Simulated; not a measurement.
**Calculated quadrupolar parameters for Ca3SiO5**

The cell is a computed structure from the Materials Project (it need not be an observed phase).

```cif
data_Ca3SiO5
_symmetry_space_group_name_H-M 'R3m:H'
_symmetry_Int_Tables_number 160
_cell_length_a 7.1798
_cell_length_b 7.1798
_cell_length_c 25.4651
_cell_angle_alpha 90.000
_cell_angle_beta 90.000
_cell_angle_gamma 120.000
loop_
_atom_site_label
_atom_site_type_symbol
_atom_site_symmetry_multiplicity
_atom_site_Wyckoff_symbol
_atom_site_fract_x
_atom_site_fract_y
_atom_site_fract_z
Ca1 Ca 9 b 0.8332 0.1668 0.6648
Ca3 Ca 9 b 0.6992 0.8496 0.5545
Ca4 Ca 9 b 0.8497 0.6993 0.4425
Si10 Si 3 a 0.0000 0.0000 0.7786
Si11 Si 3 a 0.0000 0.0000 0.9926
Si12 Si 3 a 0.0000 0.0000 0.2137
O13 O 3 a 0.0000 0.0000 0.9271
O14 O 9 b 0.4184 0.2092 0.5699
O15 O 9 b 0.2078 0.7922 0.4657
O16 O 3 a 0.0000 0.0000 0.7143
O19 O 9 b 0.4163 0.2081 0.3481
O20 O 3 a 0.0000 0.0000 0.1479
O23 O 3 a 0.0000 0.0000 0.4997
O25 O 3 a 0.0000 0.0000 0.6140
O26 O 3 a 0.0000 0.0000 0.3842
```

One atom of each set is listed; the run and its k-mesh use a cell of 27 atoms with edges of 9.45, 9.45, 9.45 Å.

Method: Kohn–Sham DFT, PBE, plane waves and PAW, scalar-relativistic, 420 eV cutoff, Γ-centred 4×4×4 k-points, Fermi–Dirac smearing 0.02 eV.

C_Q = eQV_zz/h, which is 24.18 MHz for Q = 1 b and V_zz = 10²¹ V/m²; η = (V_xx − V_yy)/V_zz.

⁴³Ca: I = 7/2, Q = -40.80 mb; ¹⁷O: I = 5/2, Q = -25.58 mb. Q values from Pyykkö, Mol. Phys. 116, 1328 (2018).

```
site  atoms                               first shell  V_zz (10²¹ V/m²)     η  C_Q (MHz)
 Ca1      3                        6 O at 2.41–2.47 Å             -3.07  0.45       3.03
 Ca3      3                        6 O at 2.33–2.49 Å             -1.35  0.43       1.33
 Ca4      3                        6 O at 2.37–2.51 Å             -1.72  0.05       1.69
Si10      1                        4 O at 1.64–1.65 Å             -0.19  0.00          –
Si11      1                        4 O at 1.66–1.67 Å              0.26  0.00          –
Si12      1                        4 O at 1.65–1.67 Å              0.25  0.00          –
 O13      1       1 Si at 1.67 Å; also 3 Ca at 2.49 Å              4.65  0.00      -2.88
 O14      3  1 Si at 1.65 Å; also 4 Ca at 2.36–3.33 Å              4.02  0.26      -2.49
 O15      3  1 Si at 1.65 Å; also 3 Ca at 2.37–2.39 Å              3.45  0.04      -2.14
 O16      1       1 Si at 1.64 Å; also 3 Ca at 2.43 Å              2.16  0.00      -1.34
 O19      3  1 Si at 1.66 Å; also 3 Ca at 2.41–2.51 Å              3.52  0.16      -2.18
 O20      1       1 Si at 1.67 Å; also 3 Ca at 2.48 Å              4.83  0.00      -2.99
 O23      1                       6 Ca at 2.33–2.37 Å             -0.49  0.00      0.305
 O25      1                       6 Ca at 2.41–2.45 Å             -3.28  0.00       2.03
 O26      1                       6 Ca at 2.39–2.47 Å              0.38  0.00     -0.238
```

An axis of threefold or higher order runs through Si10, Si11, Si12, O13, O16 and O20 and others, so V_zz lies along it and η is zero. At O14, O15 and O19 V_zz points along its bond to Si (within 9°) in each case.

Si has no stable isotope with a ground-state quadrupole moment in the table, so no C_Q is given.

Timing: the run behind this (27 atoms in its input) took 1.7 min (wall time) on one thread of Arm Neoverse V2. The command was `dft run input.yaml --threads 1 --pin off --max-ram 2560MiB --backend cpu --events-out ev --progress --plain --runs-dir out`. The host was shared with other jobs. The program was a development build.
